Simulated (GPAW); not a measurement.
Runs of GPAW 26.7.0 on TiNi. The structure is cubic, space group Pm-3m (No. 221). The conventional cell has a = 2.988 Å, b = 2.988 Å, c = 2.988 Å, α = 90.00°, β = 90.00°, γ = 90.00°. Ni (site symmetry m-3m) is surrounded by 8 Ti at 2.59 Å. Ti (site symmetry m-3m) is surrounded by 8 Ni at 2.59 Å. The cell comes from a database or a generator and needn't be the stable form of this composition.

```csv
task,level,potentials or basis,cell,smearing,band path,band points,optimizer,fmax,max steps,gap on the mesh (eV),pressure (GPa),moment (μB)
band structure,RPBE,"the program's PAW data sets (release 1.2.1) made for this functional, pw",as given,fermi-dirac 0.05 eV,"GXMGRX,MR",60,-,-,-,-,8.5,0.00
single point,PBE,"GPAW PAW data sets (gpaw-data 1.2.1), pw",as given,gaussian 0.012 eV,-,-,-,-,-,none,4.1,(a)
relaxation of cell and atoms,RPBE,"the program's PAW data sets (release 1.2.1) made for this functional, pw",relaxed,fermi-dirac 0.05 eV,-,-,BFGS,0.02 eV/Å,40,none,0.0,0.00
relaxation of cell and atoms,PBEsol+D3(BJ),"PAW data sets generated in the run's folder for this functional, pw",relaxed to 10 GPa,fermi-dirac 0.05 eV,-,-,LBFGS,0.01 eV/Å,40,none,9.9,0.00
band structure,revPBE,"the program's PAW data sets (release 1.2.1) made for this functional, pw",as given,fermi-dirac 0.05 eV,"GXMGRX,MR",100,-,-,-,-,7.3,0.00
```

Alike in all rows: spin collinear, ferromagnetic start; k mesh 9 × 9 × 9; cutoff (eV) 600.

Question: Estimate the missing entries.

Answer: (a) 0.35.

Caveats: the stock nickel data set gives pressures a few GPa off other programs; each step starts from the last one's moments, so a moment once lost doesn't come back (some runs); the real-space grid changes only in steps as the cell moves (some runs); pairwise dispersion overbinds metals, which lowers pressure and volume (some runs).

A gap of «none» marks a metal or a gap under the smearing width.

Wall time of the runs with 2 atoms in the input: PBE single point, 57 s; RPBE band structure, 93 s; revPBE band structure, 1.9 min; RPBE cell relaxation, 2.9 min; PBEsol+D3(BJ) cell relaxation, 3.1 min. They ran on one thread of Arm Neoverse V1. Each time covers all that its run computed. The hosts were shared with other jobs, which can slow a run.
